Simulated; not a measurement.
**ZnIn2O4 (Fd-3m)**

Theory: DFT r2SCAN, scalar-relativistic, plane waves, PAW.

Settings: cutoff 500 eV, Γ-centred mesh 6×6×6 on the computed 14-atom cell, Gaussian smearing of 0.02 eV; no spin polarisation.

The structure is relaxed at this level of theory with its symmetry kept. Whether it is the stable form of this composition wasn't checked.

```
Zn In O
1.0
     0.00000    4.46253    4.46253
     4.46253    0.00000    4.46253
     4.46253    4.46253    0.00000
Zn In O
2 4 8
Cartesian
  2.2313 2.2313 2.2313
  0.0000 0.0000 0.0000
  3.3469 3.3469 5.5782
  3.3469 5.5782 3.3469
  5.5782 3.3469 3.3469
  5.5782 5.5782 5.5782
  3.4002 3.4002 3.4002
  3.4002 5.5248 5.5248
  5.5248 3.4002 5.5248
  5.5248 5.5248 3.4002
  5.6315 5.6315 7.7561
  5.6315 7.7561 5.6315
  7.7561 7.7561 7.7561
  7.7561 5.6315 5.6315
```

| Quantity | Value |
| --- | --- |
| Space group | Fd-3m (No. 227) |
| Volume per atom | 12.70 Å³ |
| Formation energy from the elements' standard states (uncorrected) | -1.757 eV/atom |
| Generalised Kohn–Sham band gap | 1.92 eV, indirect from L to Γ |
| Löwdin character of the top 1 eV of the valence band | O 2p 88 % |
| Löwdin character of the lowest 1 eV of the conduction band | In 5s 31 %, O 2s 24 %, Zn 4s 23 %, O 2p 15 % |
| Electron masses at the edge by Cartesian direction of the standard setting (m_e; degenerate bands sorted by energy; no spin-orbit coupling) | x: 0.21; y: 0.21; z: 0.21 |
| Hole masses at the edge by Cartesian direction of the standard setting (m_e; degenerate bands sorted by energy; no spin-orbit coupling) | x: 12, 0.90; y: 12, 0.90; z: 12, 0.90 |
| Bulk modulus | 157 GPa |
| Its pressure derivative | 4.6 |
| Electronic dielectric constant xx, yy, zz of the standard setting (independent particles) | 4.2, 4.2, 4.2 |

Cost: 12 runs of about 61 core-minutes in all, on Intel Xeon Processor @ 2.50GHz (Skylake/Cascade Lake) (shared hosts).